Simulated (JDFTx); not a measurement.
PtS: equation of state with PBEsol

PtS:

```xyz
4
Lattice="3.4945 0.0000 0.0000 0.0000 3.4945 0.0000 0.0000 0.0000 6.1163" Properties=species:S:1:pos:R:3 pbc="T T T"
Pt    0.0000    1.7472    0.0000
Pt    1.7472    0.0000    3.0581
S     0.0000    0.0000    1.5291
S     0.0000    0.0000    4.5872
```

The cell comes from a database or a generator and needn't be the stable form of this composition.

| Item | Value |
| --- | --- |
| Program | JDFTx 1.7.0 (patched build) |
| Task | equation of state |
| Functional | PBEsol |
| Potentials or basis | PseudoDojo-SR-PBEsol-0.4.1-standard with smoothed tails |
| Cutoff | 1143 eV |
| Density cutoff | 9143 eV |
| k mesh | 8 × 8 × 5 |
| Occupations | fermi-dirac, width 0.05 eV |
| Spin | no spin polarisation |

```json
{
 "Equilibrium volume": "18.29 Å³/atom",
 "Bulk modulus at fixed shape and positions": "160 GPa",
 "Pressure derivative of the bulk modulus": "5.1"
}
```

Energy against volume, from the lowest point:
```tsv
volume (Å³/atom)	energy (meV/atom)
17.552	16.15
17.925	3.78
18.298	0.00
18.672	3.81
19.045	14.33
19.419	30.78
19.792	52.44
```

Caveat: the cell was scaled at fixed shape and fractional positions, which overstates the stiffness of a crystal with free parameters, most of all of layers and chains. The run has no spin-orbit coupling, so splittings on Pt are missing.
